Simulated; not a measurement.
# Energy landscape near a TiRh structure

Method: DFT PBE, scalar-relativistic, plane waves, PAW.

Cutoff 420 eV; k points 14×14×14 on the computed 2-atom cell (Γ-centred); Gaussian smearing, width 0.10 eV; no spin polarisation.

Reference cell:

```
CELL_PARAMETERS angstrom
3.11520 0.00000 0.00000
0.00000 3.11520 0.00000
0.00000 0.00000 3.11520
ATOMIC_POSITIONS crystal
Ti 0.50000 0.50000 0.50000
Rh 0.00000 0.00000 0.00000
```

Each variant moves atoms of this cell by the vectors given, if any (Å), and then applies a symmetric strain (tensor components, Cartesian axes). The reference cell isn't relaxed at this level. Energies are per atom at zero smearing, counted from the lowest variant. Pressure is positive in compression.

1. strain (xx yy zz yz xz xy, %) 0.61 0.61 0.61 0.00 0.00 0.00
2. strain (xx yy zz yz xz xy, %) 0.37 0.37 0.37 0.00 0.00 0.00
3. strain (xx yy zz yz xz xy, %) 4.71 4.71 4.71 0.00 0.00 0.00

(1) Order the variants by energy, lowest first.

(2) Order them by pressure, highest first.

Spin polarisation was left out, and a magnetic state may lie lower.

## Answers

(1) 2 (0.0 meV/atom), 1 (2.5 meV/atom), 3 (159.7 meV/atom).

(2) 2 (-2.98 GPa), 1 (-4.22 GPa), 3 (-19.52 GPa).

Run times: 3 timed runs behind this (PBE single point; inputs of 2 atoms) took 2.4 to 2.7 s of wall time each, on one thread (processor not recorded). The program was a development build.
